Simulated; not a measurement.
# Si with Pb replacing Si, one structure, two calculations

Cell: a supercell of Si (space group P6_3/mmc) built from a structure deposited in the COD, with the ions relaxed around the defect (PBE).

```xyz
48
Lattice="11.3844 0.0000 0.0000 -3.7948 6.5728 0.0000 0.0000 0.0000 12.7099" Properties=species:S:1:pos:R:3 pbc="T T T"
Si   -0.0269   -0.1869    5.2529
Si   -2.0449    3.3761    5.2672
Si    3.7857   -0.0131    5.1780
Si    2.0827    3.4109    5.2693
Si    7.6164    0.0374    5.1727
Si    5.6704    3.2386    5.1710
Si   -0.0005   -0.0198   11.4917
Si   -1.9115    3.2989   11.4872
Si    3.7918   -0.0013   11.5366
Si    1.9209    3.3003   11.4750
Si    7.5924    0.0098   11.5394
Si    5.6830    3.2709   11.5472
Si   -0.0038   -0.0384    1.1279
Si   -1.9281    3.3068    1.1208
Si    3.7955   -0.0027    1.1934
Si    1.9344    3.3107    1.1133
Si    7.5913    0.0035    1.1927
Si    5.6875    3.2786    1.1934
Si   -0.0034   -0.0301    7.5875
Si   -1.9183    3.3017    7.5970
Si    3.7952    0.0007    7.5408
Si    1.9256    3.3045    7.6011
Si    7.5890    0.0072    7.5377
Si    5.6858    3.2730    7.5344
Pb    0.0191    2.2006    4.3200
Si   -1.9068    5.4757    4.3625
Si    3.7988    2.1673    4.3592
Si    1.9277    5.5328    4.3619
Si    7.5769    2.2149    4.3577
Si    5.6571    5.4146    4.3588
Si    1.9033    1.0920   10.7159
Si    0.0027    4.3907   10.7166
Si    5.6888    1.0877   10.7274
Si    3.8245    4.4020   10.7202
Si    9.4863    1.0967   10.7212
Si    7.5602    4.3639   10.7227
Si    0.0055    2.1950    1.7248
Si   -1.9047    5.4744    1.9897
Si    3.7821    2.1908    1.9938
Si    1.9015    5.4736    1.9939
Si    7.5942    2.1980    1.9923
Si    5.6904    5.4697    1.9925
Si    1.9014    1.0915    8.3506
Si    0.0026    4.3914    8.3542
Si    5.6912    1.0908    8.3586
Si    3.8239    4.4004    8.3700
Si    9.4838    1.0943    8.3547
Si    7.5610    4.3637    8.3902
```

Atom numbers follow the list; atoms alike are taken as one site, whose name carries the number of the first.

First run. The numbers come from a DFT calculation (PBE, plane waves and PAW, scalar-relativistic, 420 eV cutoff, Γ-centred 2×3×2 k-points, Fermi–Dirac smearing 0.01 eV, cell charge -2).

| site | atom | V_zz (10²¹ V/m²) | η |
| --- | --- | --- | --- |
| Si1 | 1 | 1.19 | 0.74 |
| Si2 | 2 | 1.26 | 0.77 |
| Si3 | 3 | 0.54 | 0.52 |
| Si4 | 4 | 1.42 | 0.44 |
| Si5 | 5 | 0.81 | 0.41 |
| Si6 | 6 | 1.16 | 0.64 |
| Si13 | 13 | 0.36 | 0.99 |
| Si14 | 14 | -0.33 | 0.93 |
| Si15 | 15 | 0.63 | 0.14 |
| Si16 | 16 | 0.34 | 0.96 |
| Si22 | 22 | 0.78 | 0.49 |
| Si24 | 24 | 0.67 | 0.09 |
| Pb | 25 | 7.10 | 0.49 |
| Si37 | 37 | 2.41 | 0.02 |

Second run. The same atoms and settings, except that the functional is r2SCAN and the cutoff is 500 eV.

(1) Given the first result, estimate the second.

Results:

(1) 

| site | atom | V_zz | η | change of V_zz |
| --- | --- | --- | --- | --- |
| Si1 | 1 | 1.23 | 0.69 | +0.04 |
| Si2 | 2 | 1.28 | 0.74 | +0.02 |
| Si3 | 3 | 0.49 | 0.56 | -0.05 |
| Si4 | 4 | 1.46 | 0.40 | +0.04 |
| Si5 | 5 | 0.76 | 0.42 | -0.05 |
| Si6 | 6 | 1.11 | 0.64 | -0.05 |
| Si13 | 13 | -0.34 | 0.88 | – |
| Si14 | 14 | -0.31 | 0.80 | +0.02 |
| Si15 | 15 | 0.58 | 0.15 | -0.05 |
| Si16 | 16 | -0.32 | 0.89 | – |
| Si22 | 22 | 0.73 | 0.52 | -0.05 |
| Si24 | 24 | 0.62 | 0.09 | -0.05 |
| Pb | 25 | 6.76 | 0.46 | -0.34 |
| Si37 | 37 | 2.46 | 0.02 | +0.05 |

The largest change of V_zz along a kept axis is on Pb, from 7.10 to 6.76. In per cent, |V_zz| changes by -5 on Pb, +2 on Si (all sites that start above 2). On Si13, Si16 the largest principal value lies along another axis in the second run, so the two V_zz can't be compared directly. The table leaves out 34 of the 48 sites, with |V_zz| up to 1.25; their tensors move by 0.05 at most along any direction. The statements above cover all sites.

The run isn't spin-polarised, and a state with spin may lie lower. The defect repeats with the cell of 48 atoms, so it feels its images: sites between two images don't show the values beside a lone defect, and zeros or small values of η there can come from the images' arrangement. Si carries a gradient in the pure host already, so the values there aren't the defect's effect alone. A uniform background compensates the cell's charge. The defect cell has no gap above 0.1 eV on its mesh, so the values can hang on the smearing and the k-mesh. Spin–orbit coupling is left out, which by the program's warning shifts gradients at and beside heavy atoms such as Pb by some per cent, and by up to a factor of two.

Cost: of two timed runs behind this (inputs of 48 atoms), the shorter took 6.5 min of wall time and the longer 8.5 min, on one thread of Intel Xeon Platinum 8375C (Ice Lake). Launch command: `dft run input.yaml --threads 1 --pin off --max-ram 3072MiB --backend cpu --events-out ev --progress --plain --runs-dir out`. The machines were shared, and the program was a development build.
